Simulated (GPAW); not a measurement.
# GaN (P6_3mc) in GPAW: a series of runs

Runs on GaN. Level: PBE. Tasks: single point, relaxation of cell and atoms.

All numbers are computed with GPAW 26.7.0; they aren't measurements. Logs are shortened: lines on timing, memory, paths and dates and some standing lists are left out, and cuts for length are marked. The log counts tension as positive stress, the text compression.

**What was measured.**

From “Studying electronic properties in GaN without electrical contacts using γ-γ vs e−-γ Perturbed Angular Correlations”, 2019, pmc:6823545, for a bulk crystal of GaN: band gap 3.503 ± 0.005 eV (direct).

The results are compared with them further down.

### 1 The crystal as given

Symmetry: P6_3mc, No. 186, hexagonal system. Conventional cell: a = 3.180 Å, b = 3.180 Å, c = 5.166 Å, α = 90.00°, β = 90.00°, γ = 120.00°. Around Ga (site symmetry 3m) lie 4 N at 1.94 to 1.95 Å. N (site symmetry 3m) has 4 Ga at 1.94 to 1.95 Å as nearest neighbours.

### 2 Single point, PBE

Contents of run.py:

```python
from ase import Atoms
from ase.dft.bandgap import bandgap
from ase.io import write
from ase.units import GPa
from gpaw import GPAW, PW

atoms = Atoms(['Ga', 'Ga', 'N', 'N'],
              cell=[[3.18, 0.0, 0.0],
                    [-1.59, 2.753960784, 0.0],
                    [0.0, 0.0, 5.166]],
              scaled_positions=[[0.6666666667, 0.3333333333, 0.5],
                                [0.3333333333, 0.6666666667, 0.0],
                                [0.6666666667, 0.3333333333, 0.875],
                                [0.3333333333, 0.6666666667, 0.375]],
              pbc=True)

calc = GPAW(mode=PW(800),
            xc='PBE',
            kpts={'size': (10, 10, 5), 'gamma': True},
            occupations={'name': 'methfessel-paxton', 'order': 0, 'width': 0.011},
            nbands=18,
            convergence={'density': 1e-05, 'energy': 1e-05},
            maxiter=150,
            txt='gpaw.txt')
atoms.calc = calc
energy = atoms.get_potential_energy()
forces = atoms.get_forces()
stress = atoms.get_stress()
calc.write('gs.gpw')
write('result.traj', atoms)
print(f'Energy: {energy:.6f} eV')
print('Forces (eV/A):')
print(forces.round(4))
print('Stress (GPa):', (stress / GPa).round(3))
print('Fermi level:', round(calc.get_fermi_level(), 4), 'eV')
print(f'Gap: {bandgap(calc)[0]:.4f} eV, direct: {bandgap(calc, direct=True)[0]:.4f} eV')
```

Potentials or basis: GPAW PAW data sets (gpaw-data 1.2.1), pw.

On the command line:

```bash
> OMP_NUM_THREADS=1 python run.py
```

gpaw.txt:

```text
__  _  _
 | _ |_)|_||  |
 |__||  | ||/\| - 26.7.0

Input parameters:
  mode=PW(ecut=800.0),
  convergence={'density': 1e-05, 'energy': 1e-05},
  kpts=MonkhorstPack(size=(10, 10, 5), gamma=True),
  maxiter=150,
  nbands=18,
  occupations=Occupations(name='methfessel-paxton', order=0, width=0.011),
  xc=XC(name='PBE')

Diagonalizing LCAO Hamiltonian
Converting LCAO to pw mode

           N

           Ga
        N

        Ga

Atoms  # Å, Bohr magnetons
|   | symbol |         x |        y |        z |    initial magnetic moments |
|---|--------|-----------|----------|----------|-----------------------------|
| 0 |     Ga |  1.590000 | 0.917987 | 2.583000 | ( 0.0000,  0.0000,  0.0000) |
| 1 |     Ga | -0.000000 | 1.835974 | 0.000000 | ( 0.0000,  0.0000,  0.0000) |
| 2 |      N |  1.590000 | 0.917987 | 4.520250 | ( 0.0000,  0.0000,  0.0000) |
| 3 |      N | -0.000000 | 1.835974 | 1.937250 | ( 0.0000,  0.0000,  0.0000) |

Unit cell  # Å
| periodic |         x |        y |        z |  lengths |     angles |
|----------|-----------|----------|----------|----------|------------|
|      yes |  3.180000 | 0.000000 | 0.000000 | 3.180000 |  90.000000 |
|      yes | -1.590000 | 2.753961 | 0.000000 | 3.180000 |  90.000000 |
|      yes |  0.000000 | 0.000000 | 5.166000 | 5.166000 | 120.000000 |

Number of symmetries: 6
Symmetry operations  # r_c * U_cc + t_c -> r_c
|   | kind |            matrix            |
|---|------|------------------------------|
| 0 |  σ   |  1, 1, 0,  0,-1, 0,  0, 0, 1 |
| 1 |  E   |  1, 0, 0,  0, 1, 0,  0, 0, 1 |
| 2 |  C3  |  0, 1, 0, -1,-1, 0,  0, 0, 1 |
| 3 |  σ   |  0,-1, 0, -1, 0, 0,  0, 0, 1 |
| 4 |  σ   | -1, 0, 0,  1, 1, 0,  0, 0, 1 |
| 5 |  C3  | -1,-1, 0,  1, 0, 0,  0, 0, 1 |

BZ-sampling:
  Number of BZ points: 500
  Number of IBZ points: 58

  Monkhorst-Pack size: [10, 10, 5]
  Monkhorst-Pack shift: [0.05, 0.05, 0.0]

K-points  # in reciprocal-cell coordinates
|     |                                coordinates |     weight |
|-----|--------------------------------------------|------------|
|   0 | (  0.00000000,   0.00000000,   0.00000000) | 0.00200000 |
|   1 | (  0.00000000,   0.00000000,   0.20000000) | 0.00400000 |
|   2 | (  0.00000000,   0.00000000,   0.40000000) | 0.00400000 |
|   3 | (  0.10000000,   0.00000000,  -0.40000000) | 0.01200000 |
|   4 | (  0.10000000,   0.00000000,  -0.20000000) | 0.01200000 |
|   5 | (  0.10000000,   0.00000000,   0.00000000) | 0.01200000 |
|   6 | (  0.10000000,   0.00000000,   0.20000000) | 0.01200000 |
|   7 | (  0.10000000,   0.00000000,   0.40000000) | 0.01200000 |
|   8 | (  0.20000000,  -0.10000000,   0.00000000) | 0.01200000 |
|   9 | (  0.20000000,  -0.10000000,   0.20000000) | 0.02400000 |
| ... |                                            |            |
|  57 | (  0.50000000,   0.50000000,   0.40000000) | 0.01200000 |

Plane wave coefficients: 2352
Cutoff: 800.0 eV

Spin-components: 1 (collinear spins)
Bands:           18
Projectors:      20
Spin-degeneracy: 2
Datatype:        complex128

Parallelization:
  kpt:    1
  domain: 1
  band:   1

Density:
  Valence electrons: 16.0
  Components: 1
  Grid points: [21 21 35]
  Charge: 0.0  # |e|

Potential:
  Grid points: [21 21 35]

species:
  Ga:
    name:    Gallium
    Z:       31.0
    valence: 3
    core:    28
    charge:  0.0  # [|e|]
    compensation charges:
      type: gauss
      rc: 0.37  # [Å]
      lmax: 2
    cutoffs:
      filter: 2.06  # [Å]
      core: 4.17  # [Å]
    projectors
    | kind |    occ | energy [eV] | rcut [Å] |
    |------|--------|-------------|----------|
    |   4s |  2.000 |      -8.945 |    1.164 |
    |   4p |  1.000 |      -2.580 |    1.164 |
    |    s |        |      18.266 |    1.164 |
    |    p |        |      24.631 |    1.164 |
    |    d |        |       0.000 |    1.164 |

    Using partial waves for Ga as LCAO basis

  N:
    name:    Nitrogen
    Z:       7.0
    valence: 5
    core:    2
    charge:  0.0  # [|e|]
    compensation charges:
      type: gauss
      rc: 0.18  # [Å]
      lmax: 2
    cutoffs:
      filter: 1.11  # [Å]
      core: 0.96  # [Å]
    projectors
    | kind |    occ | energy [eV] | rcut [Å] |
    |------|--------|-------------|----------|
    |   2s |  2.000 |     -18.583 |    0.603 |
    |   2p |  3.000 |      -7.089 |    0.529 |
    |    s |        |       8.629 |    0.603 |
    |    p |        |      20.123 |    0.529 |
    |    d |        |       0.000 |    0.577 |

    Using partial waves for N as LCAO basis

Reference energy: -108732.786066  # eV

eigensolver:
  PPCG
  Converge bands: occupied
  niter=2

density mixing:
  MSR1-Mixer
  Pratt-step length: 0.05
  Maximum mixing coefficient: 0.75
  Old densities: 10
  SVD Regularization: 0.005
  Good broyden scale: 1.0
  Trust region scale: 1.0
  Backstep threshold: 4.0
  History deletion threshold: 6.0
  Fourier metric: weight=20.0, sigma=0.015

occupation numbers:
  Methfessel-Paxton:
    width: 0.0110  # eV
    order: 0

poisson solver:
  ecut: 6400.0  # eV

xc functional:
  name: PBE with 2 nearest neighbor stencil

convergence criteria:
- Maximum integral of absolute [dens]ity change: 1e-05 electrons / valence electron
- Maximum [total energy] change in last 3 cyles: 1e-05 eV / valence electron
- Maximum integral of absolute [eigenst]ate change: 4e-08 eV^2 / valence electron
maximum number of iterations: 150

SCF iterations
|iter     | |      energy | eigst |  dens |
|---------|-|-------------|-------|-------|
|iter:   1| |  -27.818423 | -0.16 |       |
|iter:   2| |  -26.828824 | -1.84 | -0.56 |
|iter:   3| |  -24.143345 | -0.52 | -0.62 |
|iter:   4| |  -24.142456 | -2.89 | -1.29 |
|iter:   5| |  -24.144211 | -3.46 | -1.56 |
|iter:   6| |  -24.144232 | -5.45 | -2.88 |
|iter:   7| |  -24.144251c| -6.17 | -3.20 |
|iter:   8| |  -24.144251c| -7.33 | -4.12 |
|iter:   9| |  -24.144251c| -7.59c| -4.45 |
|iter:  10| |  -24.144251c| -8.09c| -4.96 |
|iter:  11| |  -24.144251c| -9.28c| -5.82c|

Converged in 11 steps
Energy contributions relative to reference atoms: (reference = -108732.786066)

Energy contributions:
  Kinetic:          71.709286
  Coulomb:         -62.867383
  Zero:              0.306042
  External:          0.000000
  Xc:              -33.292195
  Entropy:          -0.000000
  Spinorbit:         0.000000
  ----------------------------
  Free energy:     -24.144251
  Extrapolated:    -24.144251

dipole moment: (-0.000025, -0.000039, -11.607278)  # |e|*Ang

Fermi level: 6.613
Eigenvalues  # (at kpt = [0.000, 0.000, 0.000])
| band index |      eig [eV] | occ [0-2] |
|------------|---------------|-----------|
|          0 |        -9.434 |     2.000 |
|          1 |        -7.047 |     2.000 |
|          2 |        -0.533 |     2.000 |
|          3 |         5.504 |     2.000 |
|          4 |         5.504 |     2.000 |
|          5 |         6.499 |     2.000 |
[... 8 lines left out ...]
|         14 |        18.412 |     0.000 |
|         15 |        18.412 |     0.000 |
|        ... |               |           |
|         17 |        21.832 |     0.000 |

Gap: 2.085 eV
Transition (v -> c):
  (s=0, k=0, n=7, [0.00, 0.00, 0.00]) -> (s=0, k=0, n=8, [0.00, 0.00, 0.00])
No difference between direct/indirect transitions

Forces  # eV/Ang
|        x |        y |        z |
|----------|----------|----------|
| -0.00000 |  0.00000 | -0.18140 |  # Ga   0
|  0.00000 |  0.00000 | -0.18137 |  # Ga   1
|  0.00000 |  0.00000 |  0.18133 |  # N    2
| -0.00000 | -0.00000 |  0.18043 |  # N    3

Stress tensor  # eV/Ang^3
|         x |         y |         z |
|-----------|-----------|-----------|
| -0.090705 | -0.000000 |  0.000000 |
| -0.000000 | -0.090705 |  0.000000 |
|  0.000000 |  0.000000 | -0.104699 |

# Writing to gs.gpw (mode='')
```

Run time: 38 s. Hardware: 1 thread of Arm Neoverse V2, shared host; peak memory 0.21 GiB.

What came out:

```
Free energy            : -24.1443 eV
Pressure               : 15.3 GPa
Largest force          : 0.181 eV/Å
Band gap on the k mesh : 2.09 eV, direct
```

Forces on the atoms (eV/Å):
```
Ga   0.000  0.000 -0.181
Ga   0.000  0.000 -0.181
N    0.000  0.000  0.181
N    0.000  0.000  0.180
```

Caveat: the data sets keep Ga 3d, Li 1s and Be 1s frozen, and some such compounds lay over 1.5 % in volume off other programs; so large a pressure means that the cell lies far from this level's equilibrium, or that cutoff or potentials fall short.

### 3 Relaxation of cell and atoms, PBE

Contents of run.py:

```python
from ase.filters import FrechetCellFilter
from ase.io import read, write
from ase.optimize import LBFGS
from gpaw import GPAW, PW

atoms = read('GaN.xyz')

calc = GPAW(mode=PW(800),
            xc='PBE',
            kpts={'size': (10, 10, 5), 'gamma': True},
            occupations={'name': 'fermi-dirac', 'width': 0.05},
            nbands=18,
            convergence={'density': 1e-05, 'forces': 0.0001},
            maxiter=150,
            txt='gpaw.txt')
atoms.calc = calc
opt = LBFGS(FrechetCellFilter(atoms), trajectory='relax.traj', logfile='-')
done = opt.run(fmax=0.01, steps=60)
calc.write('gs.gpw')
write('result.traj', atoms)
print('Converged:', done)
print('Cell:', atoms.cell.cellpar().round(4))
print('Volume:', round(atoms.get_volume(), 4))
print(atoms.get_scaled_positions().round(5))
```

Contents of GaN.xyz:

```xyz
4
Lattice="3.1800000000 0.0000000000 0.0000000000 -1.5900000000 2.7539607840 0.0000000000 0.0000000000 0.0000000000 5.1660000000" Properties=species:S:1:pos:R:3 pbc="T T T"
Ga     1.5900000002      0.9179869279      2.5830000000
Ga    -0.0000000002      1.8359738561      0.0000000000
N      1.5900000002      0.9179869279      4.5202500000
N     -0.0000000002      1.8359738561      1.9372500000
```

Potentials or basis: GPAW PAW data sets (gpaw-data 1.2.1), pw.

On the command line:

```bash
> OMP_NUM_THREADS=1 python run.py
```

gpaw.txt:

```text
__  _  _
 | _ |_)|_||  |
 |__||  | ||/\| - 26.7.0

Input parameters:
  mode=PW(ecut=800.0),
  convergence={'density': 1e-05, 'forces': 0.0001},
  kpts=MonkhorstPack(size=(10, 10, 5), gamma=True),
  maxiter=150,
  nbands=18,
  occupations=Occupations(name='fermi-dirac', width=0.05),
  xc=XC(name='PBE')

Diagonalizing LCAO Hamiltonian
Converting LCAO to pw mode

           N

           Ga
        N

        Ga

Atoms  # Å, Bohr magnetons
|   | symbol |         x |        y |        z |    initial magnetic moments |
|---|--------|-----------|----------|----------|-----------------------------|
| 0 |     Ga |  1.590000 | 0.917987 | 2.583000 | ( 0.0000,  0.0000,  0.0000) |
| 1 |     Ga | -0.000000 | 1.835974 | 0.000000 | ( 0.0000,  0.0000,  0.0000) |
| 2 |      N |  1.590000 | 0.917987 | 4.520250 | ( 0.0000,  0.0000,  0.0000) |
| 3 |      N | -0.000000 | 1.835974 | 1.937250 | ( 0.0000,  0.0000,  0.0000) |

Unit cell  # Å
| periodic |         x |        y |        z |  lengths |     angles |
|----------|-----------|----------|----------|----------|------------|
|      yes |  3.180000 | 0.000000 | 0.000000 | 3.180000 |  90.000000 |
|      yes | -1.590000 | 2.753961 | 0.000000 | 3.180000 |  90.000000 |
|      yes |  0.000000 | 0.000000 | 5.166000 | 5.166000 | 120.000000 |

Number of symmetries: 6
Symmetry operations  # r_c * U_cc + t_c -> r_c
|   | kind |            matrix            |
|---|------|------------------------------|
| 0 |  σ   |  1, 1, 0,  0,-1, 0,  0, 0, 1 |
| 1 |  E   |  1, 0, 0,  0, 1, 0,  0, 0, 1 |
| 2 |  C3  |  0, 1, 0, -1,-1, 0,  0, 0, 1 |
| 3 |  σ   |  0,-1, 0, -1, 0, 0,  0, 0, 1 |
| 4 |  σ   | -1, 0, 0,  1, 1, 0,  0, 0, 1 |
| 5 |  C3  | -1,-1, 0,  1, 0, 0,  0, 0, 1 |
[... 133 lines left out ...]
SCF iterations
|iter     | |      energy | eigst |  dens |force |
|---------|-|-------------|-------|-------|------|
|iter:   1| |  -27.818423 | -0.16 |       |      |
|iter:   2| |  -26.828824 | -1.84 | -0.56 |      |
|iter:   3| |  -24.143345 | -0.52 | -0.62 |      |
|iter:   4| |  -24.142456 | -2.89 | -1.29 |      |
|iter:   5| |  -24.144211c| -3.46 | -1.56 |      |
|iter:   6| |  -24.144232c| -5.45 | -2.88 |      |
|iter:   7| |  -24.144251c| -6.17 | -3.20 |      |
|iter:   8| |  -24.144251c| -7.33 | -4.12 |      |
|iter:   9| |  -24.144251c| -7.59c| -4.45 |      |
|iter:  10| |  -24.144251c| -8.09c| -4.96 |      |
|iter:  11| |  -24.144251c| -9.28c| -5.82c|      |
|iter:  12| |  -24.144251c|-10.22c| -6.36c|-4.60c|

Converged in 12 steps
[... 953 lines left out ...]
|iter:   5| |  -24.305130c| -6.96 | -3.71 |      |
|iter:   6| |  -24.305132c| -7.69c| -4.09 |      |
|iter:   7| |  -24.305132c| -8.75c| -5.13c|      |
|iter:   8| |  -24.305132c| -9.28c| -5.54c|-3.76 |
|iter:   9| |  -24.305132c| -9.96c| -5.93c|-4.23c|

Converged in 9 steps
Energy contributions relative to reference atoms: (reference = -108732.786066)

Energy contributions:
  Kinetic:          48.815870
  Coulomb:         -43.699129
  Zero:              0.286576
  External:          0.000000
  Xc:              -29.708449
  Entropy:          -0.000000
  Spinorbit:         0.000000
  ----------------------------
  Free energy:     -24.305132
  Extrapolated:    -24.305132
[... 26 lines left out ...]
Gap: 1.609 eV
Transition (v -> c):
  (s=0, k=0, n=7, [0.00, 0.00, 0.00]) -> (s=0, k=0, n=8, [0.00, 0.00, 0.00])
No difference between direct/indirect transitions

Stress tensor  # eV/Ang^3
|         x |         y |        z |
|-----------|-----------|----------|
| -0.000267 |  0.000000 | 0.000000 |
|  0.000000 | -0.000267 | 0.000000 |
|  0.000000 |  0.000000 | 0.002108 |

Forces  # eV/Ang
|        x |        y |        z |
|----------|----------|----------|
| -0.00000 |  0.00000 |  0.03599 |  # Ga   0
|  0.00000 |  0.00000 |  0.03599 |  # Ga   1
| -0.00000 | -0.00000 | -0.03643 |  # N    2
|  0.00000 |  0.00000 | -0.03629 |  # N    3
[... 9 lines left out ...]
Atoms  # Å, Bohr magnetons
|   | symbol |         x |        y |         z |    initial magnetic moments |
|---|--------|-----------|----------|-----------|-----------------------------|
| 0 |     Ga |  1.627192 | 0.939460 |  2.640989 | ( 0.0000,  0.0000,  0.0000) |
| 1 |     Ga | -0.000000 | 1.878920 | -0.005543 | ( 0.0000,  0.0000,  0.0000) |
| 2 |      N |  1.627192 | 0.939460 |  4.636923 | ( 0.0000,  0.0000,  0.0000) |
| 3 |      N | -0.000000 | 1.878920 |  1.990332 | ( 0.0000,  0.0000,  0.0000) |

Unit cell  # Å
| periodic |         x |         y |        z |  lengths |     angles |
|----------|-----------|-----------|----------|----------|------------|
|      yes |  3.254385 | -0.000000 | 0.000000 | 3.254385 |  90.000000 |
|      yes | -1.627192 |  2.818380 | 0.000000 | 3.254385 |  90.000000 |
|      yes | -0.000000 |  0.000000 | 5.293056 | 5.293056 | 120.000000 |

Number of symmetries: 6
Symmetry operations  # r_c * U_cc + t_c -> r_c
|   | kind |            matrix            |
|---|------|------------------------------|
| 0 |  σ   |  1, 1, 0,  0,-1, 0,  0, 0, 1 |
| 1 |  E   |  1, 0, 0,  0, 1, 0,  0, 0, 1 |
| 2 |  C3  |  0, 1, 0, -1,-1, 0,  0, 0, 1 |
| 3 |  σ   |  0,-1, 0, -1, 0, 0,  0, 0, 1 |
| 4 |  σ   | -1, 0, 0,  1, 1, 0,  0, 0, 1 |
| 5 |  C3  | -1,-1, 0,  1, 0, 0,  0, 0, 1 |
[... 185 lines left out ...]
Gap: 1.606 eV
Transition (v -> c):
  (s=0, k=0, n=7, [0.00, 0.00, 0.00]) -> (s=0, k=0, n=8, [0.00, 0.00, 0.00])
No difference between direct/indirect transitions

Stress tensor  # eV/Ang^3
|        x |         y |         z |
|----------|-----------|-----------|
| 0.000357 | -0.000000 | -0.000000 |
| 0.000000 |  0.000357 |  0.000000 |
| 0.000000 |  0.000000 |  0.000647 |

Forces  # eV/Ang
|        x |       y |        z |
|----------|---------|----------|
|  0.00000 | 0.00000 |  0.00503 |  # Ga   0
| -0.00000 | 0.00000 |  0.00504 |  # Ga   1
| -0.00000 | 0.00000 | -0.00545 |  # N    2
| -0.00000 | 0.00000 | -0.00535 |  # N    3

# Writing to gs.gpw (mode='')
```

stdout:

```text
Step          Energy          fmax
LBFGS:    0      -24.144251        1.184193
LBFGS:    1      -24.193207        0.932757
LBFGS:    2      -24.301074        0.142281
LBFGS:    3      -24.304323        0.081921
LBFGS:    4      -24.305132        0.037331
LBFGS:    5      -24.305219        0.007855
Converged: True
Cell: [  3.2544   3.2544   5.2931  90.      90.     120.    ]
Volume: 48.5484
[[0.66667 0.33333 0.49895]
 [0.33333 0.66667 0.99895]
 [0.66667 0.33333 0.87604]
 [0.33333 0.66667 0.37603]]
```

Wall time 3.4 min (1 thread of Arm Neoverse V2, shared host); peak memory 0.39 GiB.

Results:

```
Free energy                            : -24.3052 eV
Relaxed volume                         : 12.14 Å³/atom
Relaxed cell                           : a = 3.254 Å, b = 3.254 Å, c = 5.293 Å, α = 90.00°, β = 90.00°, γ = 120.00°
Space group after relaxing (to 0.05 Å) : P6_3mc (No. 186)
Energy gained by relaxing              : 40.2 meV/atom
Ionic steps                            : 6
Pressure after relaxing                : -0.1 GPa
Largest force after relaxing           : 0.005 eV/Å
Band gap on the k mesh                 : 1.61 eV, direct
```

Forces on the atoms (eV/Å):
```
Ga   0.000  0.000  0.005
Ga   0.000  0.000  0.005
N    0.000  0.000 -0.005
N    0.000  0.000 -0.005
```

The path:
```csv
step,energy change (eV),largest force (eV/Å),pressure (GPa),volume (Å³)
1,0.0000,0.1814,15.28,45.24
2,-0.0490,0.0838,12.41,45.77
3,-0.1568,0.1128,1.47,48.15
4,-0.1601,0.0800,0.24,48.47
5,-0.1609,0.0364,-0.08,48.55
6,-0.1610,0.0054,-0.07,48.55
```

Final structure:
```xyz
4
Lattice="3.2544 0.0000 0.0000 -1.6272 2.8184 0.0000 0.0000 0.0000 5.2931" Properties=species:S:1:pos:R:3 pbc="T T T"
Ga    1.6272    0.9395    2.6410
Ga    0.0000    1.8789   -0.0055
N     1.6272    0.9395    4.6369
N     0.0000    1.8789    1.9903
```

Caveat: the data sets keep Ga 3d, Li 1s and Be 1s frozen, and some such compounds lay over 1.5 % in volume off other programs; the real-space grid changes only in steps as the cell moves. PBE usually gives volumes a little too large and moduli too small.

### 4 How close it comes

Step 2. Measured gap of GaN: 3.503 eV (direct; quoted in “Studying electronic properties in GaN without electrical contacts using γ-γ vs e−-γ Perturbed Angular Correlations”, 2019, pmc:6823545). This calculation gives 2.09 eV (-1.42 eV). Spin-orbit coupling on Ga is left out. The value is that of PBE, without temperature or zero-point motion. Semilocal functionals fall short of measured gaps as a rule.
